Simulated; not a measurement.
Ba₂HN (from a published structure, hydrogen sites as listed), relaxed with r2SCAN: it is trigonal, R-3m (No. 166); a = 4.008 Å, c = 20.719 Å in the conventional setting, 24.02 Å³ an atom. Around Ba lie 3 N at 2.76 Å and 3 H at 3.03 Å; around H lie 6 Ba at 3.03 Å; around N lie 6 Ba at 2.76 Å. One-shot G0W0@PBE in a PAW code on a 4×4×4 mesh (contour deformation, no spin-orbit coupling), from a PBE gap of 1.097 eV over the mesh points (the G0W0 gap is indirect on the mesh); the number N of bands summed and the screening cutoff rise together. Spin-unpolarised calculation; the starting structure is a published one, and the numbers are computed.

```csv
N,cutoff (eV),1000/N,G0W0 gap (eV)
169,80,5.917,1.579
374,140,2.674,1.723
```

Lay a straight line in 1000/N through these rows.
The slope is -0.0444 eV per unit of 1000/N and the intercept 1.842 eV.

Predict the gap at N = 676 (210 eV).
1.842 + (-0.0444) × 1.479 = 1.776 eV; the run gives 1.808 eV, +0.032 eV from the line.

With that run's result added, what limit do the last two rows suggest?
Their slope is (1.808 − 1.723)/(1.479 − 2.674) = -0.0711, which meets 1/N = 0 at 1.91 eV, against 1.842 eV from the first line. The slope steepens, so 1/N isn't yet asymptotic and the true limit probably lies higher still; the k mesh isn't extrapolated.

Spin-orbit coupling is left out.

Timing: 3 timed runs behind this (inputs of 4 atoms) needed 49 s to 12 min of wall time each, on 2 threads of Intel Xeon Platinum 8488C (Sapphire Rapids). Launch command: `dft run input.yaml --threads 2 --pin off --max-ram 3686MiB --backend cpu --events-out ev --progress --plain --runs-dir out`. The hosts were shared, so the times are rough. The program was a development build.
